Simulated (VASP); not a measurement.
Write the native input for VASP 6.6.1 that does the following.

```yaml
Task: Born charges and dielectric tensor
Functional: LDA
Potentials_or_basis: VASP PAW LDA potentials, release 64 (Ga_d, As)
Cutoff: 600 eV
k_mesh: 6 × 6 × 2
Occupations: gaussian, width 0.02 eV
Spin: no spin polarisation
Further_INCAR_settings: ALGO = Fast; EDIFF = 1e-08; IBRION = 8; NSW = 1
```

The structure of GaAs lies in POSCAR:

```
GaAs
1.0
    3.9535700000      0.0000000000      0.0000000000
   -1.9767800000      3.4238900000      0.0000000000
    0.0000000000      0.0000000000      6.5200700000
Ga As
2 2
Direct
    0.3333300000      0.6666700000      0.0000500000
    0.6666700000      0.3333300000      0.5000500000
    0.3333300000      0.6666700000      0.3739500000
    0.6666700000      0.3333300000      0.8739500000
```

Measurements of this composition are mostly on another form, of space group No. 216.

These files were run (other wordings do the same):

INCAR

```
PREC     = Accurate       # precision mode
ENCUT    = 600            # plane-wave cutoff, eV
EDIFF    = 1E-8           # SCF threshold, eV
ISMEAR   = 0              # smearing method
SIGMA    = 0.02           # smearing width, eV
LREAL    = False          # projectors in reciprocal space
LASPH    = True           # aspherical terms in the spheres
NELM     = 80             # most SCF steps
ALGO     = Fast           # electronic algorithm
ISIF     = 2              # what is computed and relaxed
LWAVE    = False          # write WAVECAR
LCHARG   = False          # write CHGCAR
LEPSILON = True           # dielectric tensor by DFPT
IBRION   = 8              # ionic algorithm
NSW      = 1              # ionic steps
```

KPOINTS

```
Automatic mesh
0
Gamma
  6 6 2
```

Potentials or basis: VASP PAW LDA potentials, release 64 (Ga_d, As).

Run with:

```bash
$ cat potpaw_LDA.64/Ga_d/POTCAR potpaw_LDA.64/As/POTCAR > POTCAR
$ mpirun -np 1 vasp_std > vasp.out
```

Results of the run:

The band gap on the k mesh is 0.51 eV, direct. The electronic dielectric tensor (diagonal) is 63.18, 63.16, 35.82. The born charges (mean of the diagonal) is Ga +2.21; As -2.21 e. The highest phonon frequency at Γ, LO-TO splitting left out is 271 cm⁻¹.

Caveat: the k mesh is coarse (spacing up to 0.48 Å⁻¹), so the values aren't converged; the gap is small at this level, which inflates the dielectric constant.

Run time: 12 min on 1 thread of Intel(R) Xeon(R) 6975P-C (Granite Rapids), with other jobs on the host, peak memory 0.5 GiB.
